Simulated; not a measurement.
## HgPt: equation of state with PBE

The system is HgPt.

```
CELL_PARAMETERS angstrom
2.97100 0.00000 0.00000
0.00000 2.97100 0.00000
0.00000 0.00000 3.82500
ATOMIC_POSITIONS crystal
Hg 0.00000 0.00000 0.00000
Pt 0.50000 0.50000 0.50000
```

* Program: an electronic-structure code
* Task: equation of state
* Functional: PBE
* Potentials or basis: built-in PAW
* Cutoff: 420 eV
* Density cutoff: 1680 eV
* k mesh: 9 × 9 × 7
* Occupations: fermi-dirac, width 0.05 eV
* Spin: no spin polarisation

| Quantity | Value |
| --- | --- |
| Equilibrium volume | 18.07 Å³/atom (rough: see the caveat) |
| Bulk modulus at fixed shape and positions | 146 GPa (rough) |

Energy against volume, from the lowest point:
```
volume (Å³/atom)  energy (meV/atom)
          15.868             162.43
          16.206             110.85
          16.544              70.69
          16.881              40.64
          17.219              19.51
          17.557               6.28
          17.894               0.00
```

All runs of the series together: 12 s on 2 threads of Intel(R) Xeon(R) Processor @ 2.70GHz, on a shared host.

Caveat: the minimum lies near or beyond the end of the volumes run; the cell was scaled at fixed shape and fractional positions, which overstates the stiffness of a crystal with free parameters, most of all of layers and chains. Spin-orbit coupling is left out, which matters for the levels of Hg, Pt.
